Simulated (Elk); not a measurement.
The system is LiH.

```
Li H
1.0
     0.00000    2.03675    2.03675
     2.03675    0.00000    2.03675
     2.03675    2.03675    0.00000
Li H
1 1
Cartesian
  0.0000 0.0000 0.0000
  2.0368 2.0368 2.0368
```

Base run:

| Quantity | Value |
| --- | --- |
| Program | Elk 11.2.3 (patched build) |
| Functional | PBEsol |
| Potentials or basis | APW+lo |
| rgkmax | 8 |
| k mesh | 11 × 11 × 11 |
| Occupations | fermi-dirac, width 0.05 eV |
| Spin | no spin polarisation |

Its results: band gap on the k mesh 2.97 eV, direct.

Question: After a change of settings the same cell gave: band gap on the k mesh 5.22 eV, direct. Which change was it?
A. functional from PBEsol to LDA
B. functional from PBEsol to PBE
C. functional from PBEsol to TB-mBJ

Answer: C.

Caveats: the mesh misses the band edges, which the band path finds closer together; this is a model potential without an energy functional, so only levels have meaning (some runs).

Not every run made on this cell is shown here.

Cost: 4 timed runs behind this (inputs of 2 atoms) took 8.7 to 12 s of wall time each, on 2 to 4 threads of Arm Neoverse V1 or Arm Neoverse V2. Of these: LDA band structure, 8.7 s on 2 threads; PBE band structure, 12 s on 2 threads. Each time covers all that its run computed. The hosts were shared with other jobs.
